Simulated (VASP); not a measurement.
# CdO: equation of state with PBE

CdO:

```
Cd O
1.0
     3.64389    0.00000    0.00000
    -1.82195    3.15571    0.00000
     0.00000    0.00000    5.72849
Cd O
2 2
Direct
  0.33333 0.66667 0.99866
  0.66667 0.33333 0.49866
  0.33333 0.66667 0.38624
  0.66667 0.33333 0.88624
```

Measurements of this composition are mostly on another form, of space group No. 225.

```
Program             : VASP 6.6.1
Task                : equation of state
Functional          : PBE
Potentials or basis : VASP PAW PBE potentials, release 64 (Cd, O)
Cutoff              : 520 eV
k mesh              : 8 × 8 × 5
Occupations         : fermi-dirac, width 0.05 eV
Spin                : no spin polarisation
```

```yaml
Equilibrium_volume: 17.11 Å³/atom
Bulk_modulus_at_fixed_shape_and_positions: 92 GPa
Pressure_derivative_of_the_bulk_modulus: 4.7
```

Energy against volume, from the lowest point:
| volume (Å³/atom) | energy (meV/atom) |
| --- | --- |
| 15.480 | 54.12 |
| 15.809 | 33.11 |
| 16.139 | 17.76 |
| 16.468 | 7.46 |
| 16.797 | 1.69 |
| 17.127 | 0.00 |
| 17.456 | 1.94 |

All runs of the series together: 4.9 min on 1 thread of Intel(R) Xeon(R) Platinum 8488C (Sapphire Rapids), on a shared host.

Caveat: the cell was scaled at fixed shape and fractional positions, which overstates the stiffness of a crystal with free parameters, most of all of layers and chains.
